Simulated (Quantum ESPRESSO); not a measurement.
# NbGa3 in Quantum ESPRESSO: convergence with density cutoff

Crystal: NbGa3.

```
Nb Ga
1.0
    -1.89650    1.89650    4.35245
     1.89650   -1.89650    4.35245
     1.89650    1.89650   -4.35245
Nb Ga
1 3
Cartesian
  -0.0129 0.0259 0.0146
  1.8871 -0.0049 2.1952
  0.0071 1.9335 2.1725
  0.0140 -0.0162 4.3154
```

The cell isn't the ideal one: atoms moved at random, drawn with an rms of 0.05 Å.

```yaml
Program: Quantum ESPRESSO 7.5
Task: single point
Functional: PBE
Potentials_or_basis: SSSP 1.3 efficiency PBE
Cutoff: 952 eV
Density_cutoff: 3810 eV
k_mesh: 4 × 4 × 4
Occupations: gaussian, width 0.1 eV
Spin: no spin polarisation
```

These are the settings of the first run; the series varies density cutoff, with any setting tied to it.

Hardware: 1 thread of Arm Neoverse V2 (shared host).

| density cutoff | energy less the tightest run, at zero smearing (meV/atom) | SCF cycles | CPU time (s) | peak memory (GiB) |
| --- | --- | --- | --- | --- |
| 280 Ry | -0.04 | 18 | 340 | 0.24 |
| 350 Ry | -0.03 | 18 | 350 | 0.28 |
| 420 Ry | -0.02 | 18 | 340 | 0.33 |
| 490 Ry | -0.01 | 18 | 350 | 0.39 |
| 560 Ry | 0.00 | 18 | 350 | 0.45 |
| 700 Ry | 0.00 | 18 | 370 | 0.58 |
| 840 Ry | 0.00 | 18 | 380 | 0.71 |
| 1120 Ry | timed out after 300 s | - | - | - |

Against the tightest run, the energy stays within 1 meV/atom from 280 Ry on. The tightest run that finished is the yardstick and may itself not be fully converged.

Caveat, for the tightest run too: the k mesh is coarse (spacing up to 0.59 Å⁻¹), so the values aren't converged.
